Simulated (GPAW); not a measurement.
# SnSe2 (P-3m1) in GPAW: a series of runs, part 3 of 3

GPAW 26.7.0. The steps go on from the part before.

### Step 5. Single point, PBE

Input file run.py:

```python
from ase import Atoms
from ase.dft.bandgap import bandgap
from ase.io import write
from ase.units import GPa
from gpaw import GPAW, PW

atoms = Atoms(['Sn', 'Se', 'Se'],
              cell=[[3.811, 0.0, 0.0],
                    [-1.9055, 3.3004228138, 0.0],
                    [0.0, 0.0, 6.136]],
              scaled_positions=[[0.0, 0.0, 0.0],
                                [0.6666666667, 0.3333333333, 0.751],
                                [0.3333333333, 0.6666666667, 0.249]],
              pbc=True)

calc = GPAW(mode=PW(600),
            xc='PBE',
            kpts={'size': (3, 3, 2), 'gamma': True},
            occupations={'name': 'fermi-dirac', 'width': 0.05},
            nbands=24,
            convergence={'density': 1e-05, 'energy': 1e-05},
            maxiter=60,
            txt='gpaw.txt')
atoms.calc = calc
energy = atoms.get_potential_energy()
forces = atoms.get_forces()
stress = atoms.get_stress()
calc.write('gs.gpw')
write('result.traj', atoms)
print(f'Energy: {energy:.6f} eV')
print('Forces (eV/A):')
print(forces.round(4))
print('Stress (GPa):', (stress / GPa).round(3))
print('Fermi level:', round(calc.get_fermi_level(), 4), 'eV')
print(f'Gap: {bandgap(calc)[0]:.4f} eV, direct: {bandgap(calc, direct=True)[0]:.4f} eV')
```

Potentials or basis: GPAW PAW data sets (gpaw-data 1.2.1), pw.

Run with:

```bash
> OMP_NUM_THREADS=1 python run.py
```

gpaw.txt:

```text
__  _  _
 | _ |_)|_||  |
 |__||  | ||/\| - 26.7.0

Input parameters:
  mode=PW(ecut=600.0),
  convergence={'density': 1e-05, 'energy': 1e-05},
  kpts=MonkhorstPack(size=(3, 3, 2), gamma=True),
  maxiter=60,
  nbands=24,
  occupations=Occupations(name='fermi-dirac', width=0.05),
  xc=XC(name='PBE')

Diagonalizing LCAO Hamiltonian
Converting LCAO to pw mode

             Se

         Se

       Sn

Atoms  # Å, Bohr magnetons
|   | symbol |         x |        y |        z |    initial magnetic moments |
|---|--------|-----------|----------|----------|-----------------------------|
| 0 |     Sn |  0.000000 | 0.000000 | 0.000000 | ( 0.0000,  0.0000,  0.0000) |
| 1 |     Se |  1.905500 | 1.100141 | 4.608136 | ( 0.0000,  0.0000,  0.0000) |
| 2 |     Se | -0.000000 | 2.200282 | 1.527864 | ( 0.0000,  0.0000,  0.0000) |

Unit cell  # Å
| periodic |         x |        y |        z |  lengths |     angles |
|----------|-----------|----------|----------|----------|------------|
|      yes |  3.811000 | 0.000000 | 0.000000 | 3.811000 |  90.000000 |
|      yes | -1.905500 | 3.300423 | 0.000000 | 3.811000 |  90.000000 |
|      yes |  0.000000 | 0.000000 | 6.136000 | 6.136000 | 120.000000 |

Number of symmetries: 12
Symmetry operations  # r_c * U_cc + t_c -> r_c
|    | kind |            matrix            |
|----|------|------------------------------|
|  0 |  σ   |  1, 1, 0,  0,-1, 0,  0, 0, 1 |
|  1 |  S6  |  1, 1, 0, -1, 0, 0,  0, 0,-1 |
|  2 |  E   |  1, 0, 0,  0, 1, 0,  0, 0, 1 |
|  3 |  C2  |  1, 0, 0, -1,-1, 0,  0, 0,-1 |
|  4 |  C2  |  0, 1, 0,  1, 0, 0,  0, 0,-1 |
|  5 |  C3  |  0, 1, 0, -1,-1, 0,  0, 0, 1 |
|  6 |  S6  |  0,-1, 0,  1, 1, 0,  0, 0,-1 |
|  7 |  σ   |  0,-1, 0, -1, 0, 0,  0, 0, 1 |
|  8 |  σ   | -1, 0, 0,  1, 1, 0,  0, 0, 1 |
|  9 |  i   | -1, 0, 0,  0,-1, 0,  0, 0,-1 |
| 10 |  C3  | -1,-1, 0,  1, 0, 0,  0, 0, 1 |
| 11 |  C2  | -1,-1, 0,  0, 1, 0,  0, 0,-1 |

BZ-sampling:
  Number of BZ points: 18
  Number of IBZ points: 6

  Monkhorst-Pack size: [3, 3, 2]
  Monkhorst-Pack shift: [0.0, 0.0, 0.25]

K-points  # in reciprocal-cell coordinates
|   |                                coordinates |     weight |
|---|--------------------------------------------|------------|
| 0 | (  0.00000000,   0.00000000,   0.00000000) | 0.05555556 |
| 1 | (  0.00000000,   0.00000000,   0.50000000) | 0.05555556 |
| 2 | (  0.33333333,   0.00000000,   0.00000000) | 0.33333333 |
| 3 | (  0.33333333,   0.00000000,   0.50000000) | 0.33333333 |
| 4 | (  0.33333333,   0.33333333,   0.00000000) | 0.11111111 |
| 5 | (  0.33333333,   0.33333333,   0.50000000) | 0.11111111 |

Plane wave coefficients: 2604
Cutoff: 600.0 eV

Spin-components: 1 (collinear spins)
Bands:           24
Projectors:      16
Spin-degeneracy: 2
Datatype:        complex128

Parallelization:
  kpt:    1
  domain: 1
  band:   1

Density:
  Valence electrons: 26.0
  Components: 1
  Grid points: [24 24 35]
  Charge: 0.0  # |e|

Potential:
  Grid points: [24 24 35]

species:
  Sn:
    name:    Tin
    Z:       50.0
    valence: 14
    core:    36
    charge:  0.0  # [|e|]
    compensation charges:
      type: gauss
      rc: 0.38  # [Å]
      lmax: 2
    cutoffs:
      filter: 2.23  # [Å]
      core: 2.35  # [Å]
    projectors
    | kind |    occ | energy [eV] | rcut [Å] |
    |------|--------|-------------|----------|
    |   5s |  2.000 |     -10.538 |    1.201 |
    |   5p |  2.000 |      -3.696 |    1.270 |
    |   4d | 10.000 |     -25.845 |    1.185 |
    |    s |        |      16.674 |    1.201 |
    |    p |        |      23.515 |    1.270 |
    |    d |        |       1.367 |    1.185 |

    Using partial waves for Sn as LCAO basis

  Se:
    name:    Selenium
    Z:       34.0
    valence: 6
    core:    28
    charge:  0.0  # [|e|]
    compensation charges:
      type: gauss
      rc: 0.27  # [Å]
      lmax: 2
    cutoffs:
      filter: 1.77  # [Å]
      core: 2.67  # [Å]
    projectors
    | kind |    occ | energy [eV] | rcut [Å] |
    |------|--------|-------------|----------|
    |   4s |  2.000 |     -17.277 |    0.847 |
    |   4p |  4.000 |      -6.512 |    1.005 |
    |    s |        |       9.935 |    0.847 |
    |    p |        |      20.699 |    1.005 |
    |    d |        |       0.000 |    0.847 |

    Using partial waves for Se as LCAO basis

Reference energy: -300217.757568  # eV

eigensolver:
  PPCG
  Converge bands: occupied
  niter=2

density mixing:
  MSR1-Mixer
  Pratt-step length: 0.05
  Maximum mixing coefficient: 0.75
  Old densities: 10
  SVD Regularization: 0.005
  Good broyden scale: 1.0
  Trust region scale: 1.0
  Backstep threshold: 4.0
  History deletion threshold: 6.0
  Fourier metric: weight=20.0, sigma=0.015

occupation numbers:
  Fermi-Dirac:
    width: 0.0500  # eV

poisson solver:
  ecut: 4800.0  # eV

xc functional:
  name: PBE with 2 nearest neighbor stencil

convergence criteria:
- Maximum integral of absolute [dens]ity change: 1e-05 electrons / valence electron
- Maximum [total energy] change in last 3 cyles: 1e-05 eV / valence electron
- Maximum integral of absolute [eigenst]ate change: 4e-08 eV^2 / valence electron
maximum number of iterations: 60

SCF iterations
|iter     | |      energy | eigst |  dens |
|---------|-|-------------|-------|-------|
|iter:   1| |  -11.847499 | +0.05 |       |
|iter:   2| |  -11.785773 | -2.20 | -1.18 |
|iter:   3| |  -11.581640 | -1.95 | -1.22 |
|iter:   4| |  -11.576835 | -2.72 | -1.73 |
|iter:   5| |  -11.576825 | -4.07 | -2.30 |
|iter:   6| |  -11.576831c| -4.46 | -2.56 |
|iter:   7| |  -11.576853c| -5.84 | -3.38 |
|iter:   8| |  -11.576856c| -6.75 | -3.89 |
|iter:   9| |  -11.576856c| -7.48c| -4.82 |
|iter:  10| |  -11.576856c| -8.09c| -5.51c|

Converged in 10 steps
Energy contributions relative to reference atoms: (reference = -300217.757568)

Energy contributions:
  Kinetic:          32.796649
  Coulomb:         -28.871399
  Zero:             -0.107144
  External:          0.000000
  Xc:              -15.394960
  Entropy:          -0.000003
  Spinorbit:         0.000000
  ----------------------------
  Free energy:     -11.576857
  Extrapolated:    -11.576856

dipole moment: (-6.345859, -10.991351, -20.434633)  # |e|*Ang

Fermi level: 5.727
Eigenvalues  # (at kpt = [0.000, 0.000, 0.000])
| band index |      eig [eV] | occ [0-2] |
|------------|---------------|-----------|
|          0 |       -16.142 |     2.000 |
|        ... |               |           |
|          5 |        -8.801 |     2.000 |
|          6 |        -7.007 |     2.000 |
|          7 |        -0.875 |     2.000 |
|          8 |         4.484 |     2.000 |
|          9 |         4.484 |     2.000 |
|         10 |         4.801 |     2.000 |
[... 8 lines left out ...]
|         19 |        14.115 |     0.000 |
|         20 |        14.838 |     0.000 |
|        ... |               |           |
|         23 |        15.954 |     0.000 |

Gap: 1.086 eV
Transition (v -> c):
  (s=0, k=0, n=12, [0.00, 0.00, 0.00]) -> (s=0, k=0, n=13, [0.00, 0.00, 0.00])
No difference between direct/indirect transitions

Forces  # eV/Ang
|       x |       y |        z |
|---------|---------|----------|
| 0.00000 | 0.00000 |  0.00000 |  # Sn   0
| 0.00000 | 0.00000 | -0.65545 |  # Se   1
| 0.00000 | 0.00000 |  0.65545 |  # Se   2

Stress tensor  # eV/Ang^3
|         x |         y |         z |
|-----------|-----------|-----------|
| -0.046485 |  0.000000 |  0.000000 |
|  0.000000 | -0.046485 |  0.000000 |
|  0.000000 |  0.000000 | -0.030137 |

# Writing to gs.gpw (mode='')
```

It took 5.4 s on 1 thread of Intel Xeon 6975P-C (Granite Rapids), shared host; peak memory 0.16 GiB.

These settings aren't checked as converged: the numbers below hold their error.

What came out:

* Free energy: -11.5769 eV
* Pressure: 6.6 GPa
* Largest force: 0.655 eV/Å
* Band gap on the k mesh: 1.09 eV, direct

Caveat: the k mesh is coarse (spacing up to 0.63 Å⁻¹), so the values aren't converged; spin-orbit coupling is left out, which moves the levels of the heavy elements; an odd mesh through Γ misses points on the zone boundary, where band edges often lie; this functional lacks dispersion, which binds the layers, so the pressure and a relaxed spacing across them are unreliable.

### Step 6. Single point, YS-PBE0

run.py: that of step 5 with these lines changed.

```diff
@@ -3,3 +3,2 @@
 from ase.io import write
-from ase.units import GPa
 from gpaw import GPAW, PW
@@ -15,7 +14,7 @@
 
-calc = GPAW(mode=PW(600),
-            xc='PBE',
-            kpts={'size': (3, 3, 2), 'gamma': True},
+calc = GPAW(mode=PW(450),
+            xc='YS-PBE0',
+            kpts={'size': (4, 4, 2), 'gamma': True},
             occupations={'name': 'fermi-dirac', 'width': 0.05},
-            nbands=24,
+            nbands=19,
             convergence={'density': 1e-05, 'energy': 1e-05},
@@ -26,3 +25,2 @@
 forces = atoms.get_forces()
-stress = atoms.get_stress()
 calc.write('gs.gpw')
@@ -32,3 +30,2 @@
 print(forces.round(4))
-print('Stress (GPa):', (stress / GPa).round(3))
 print('Fermi level:', round(calc.get_fermi_level(), 4), 'eV')
```

Potentials or basis: GPAW PAW data sets (gpaw-data 1.2.1), pw.

Run with:

```bash
> OMP_NUM_THREADS=1 python run.py
```

It took 14 min on 1 thread of Intel Xeon Platinum 8375C at 2.90GHz (Ice Lake), shared host; peak memory 0.31 GiB.

Results (log left out):

```
Free energy            : -1474.9220 eV
Largest force          : 0.048 eV/Å
Band gap on the k mesh : 1.57 eV, indirect (least direct gap 1.66 eV)
```

Forces in eV/Å, atoms in the order of the input:
```
Sn   0.000  0.000  0.000
Se   0.000  0.000 -0.048
Se   0.000  0.000  0.048
```

Levels at points of the mesh, in eV from the valence-band top:
```csv
k point,band 11,band 12,band 13,band 14,band 15
"(0.00, 0.00, 0.00)",-0.37,-0.37,0.00,1.66,3.93
"(0.00, 0.00, 0.50)",-0.78,-0.22,-0.22,3.14,3.87
"(0.50, 0.50, 0.00)",-2.72,-1.17,-0.29,1.86,4.79
"(0.50, 0.50, 0.50)",-2.01,-0.84,-0.69,1.57,5.22
```

Caveat: the k mesh is coarse (spacing up to 0.51 Å⁻¹), so the values aren't converged, least of all with exact exchange; exact exchange converges slowly with the k mesh, and this mesh is small; the PAW data sets were made with another functional, which shifts forces and pressure a little; spin-orbit coupling is left out, which moves the levels of the heavy elements.

### Step 7. The runs side by side

```csv
task,level,potentials or basis,cell,k mesh,cutoff (eV),maxiter,optimizer,fmax,max steps,target pressure,other keys,mesh quality,gap on the mesh (eV),pressure (GPa),largest force (eV/Å)
single point,PBE,"GPAW PAW data sets (gpaw-data 1.2.1), pw",as given,13 × 13 × 7,600,60,-,-,-,-,"several, not listed",not flagged,0.71,5.3,0.76
relaxation of cell and atoms,revPBE+D3(BJ),"the program's PAW data sets (release 1.2.1) made for this functional, pw",relaxed,6 × 6 × 3,600,150,BFGS,0.02 eV/Å,100,-,-,not flagged,0.56,0.0,0.01
relaxation of cell and atoms,PBEsol+D3(BJ),"PAW data sets generated in the run's folder for this functional, pw",relaxed to 20 GPa,6 × 6 × 3,600,150,BFGS,0.02 eV/Å,60,20 GPa,-,not flagged,none,20.0,0.01
single point,YS-PBE0,"GPAW PAW data sets (gpaw-data 1.2.1), pw",as given,4 × 4 × 2,450,60,-,-,-,-,-,coarse,1.57,-,0.05
```

Alike in all rows: no spin polarisation; smearing fermi-dirac 0.05 eV.

Caveats: some runs use coarse meshes; spin-orbit coupling is left out, which moves the levels of the heavy elements (some runs); an odd mesh through Γ misses points on the zone boundary, where band edges often lie (some runs); the real-space grid changes only in steps as the cell moves (some runs); this functional lacks dispersion, which binds the layers, so the pressure and a relaxed spacing across them are unreliable (some runs); exact exchange converges slowly with the k mesh, and this mesh is small (some runs); the PAW data sets were made with another functional, which shifts forces and pressure a little (some runs).

Absolute energies hang on the potentials; compare differences alone.
